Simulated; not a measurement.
Straining ZrH$_{2}$

These are results of DFT PBE, scalar-relativistic, plane waves, PAW, not measurements. Settings: 420 eV cutoff, 10×10×8 k-mesh, Gaussian smearing of 0.10 eV, no spin polarisation.

The relaxed crystal:

```
Zr H
1.0
     2.40404    2.40404    0.00000
    -2.40404    2.40404    0.00000
     0.00000    0.00000    4.80808
Zr H
2 4
Direct
  0.00000 0.00000 0.00000
  0.50000 0.50000 0.50000
  0.50000 0.00000 0.75000
  0.00000 0.50000 0.75000
  0.00000 0.50000 0.25000
  0.50000 0.00000 0.25000
```

Deformation: uniaxial strain along a, with the lengths of b and c and the atoms relaxed and the angles held, all within the symmetry that the strain leaves. Energies are extrapolated to zero smearing.

```
strain (%)  ΔE (meV/atom) a (Å) b (Å) c (Å)
      -6.0           -4.1  3.196  3.318  5.173
      -4.0           -6.3  3.264  3.290  5.147
      -2.0           -2.4  3.332  3.507  4.761
      +0.0            0.0  3.400  3.400  4.808
      +2.0           -7.8  3.468  3.557  4.451
      +4.0           -2.8  3.536  3.280  4.803
      +6.0           -8.2  3.604  3.526  4.367
```

Is the energy a smooth function of strain over this range?

No: a cubic fit misses a point by 4.4 meV/atom, so the structure or its electronic state changes along the series.

Wall time of the runs with 6 atoms in the input, where recorded: PBE single point, 8.6 s; PBE cell relaxation (6 runs), 69 s to 2.2 min each. They ran on one thread (processor not recorded). Each time covers all that its run computed. The program was a development build.
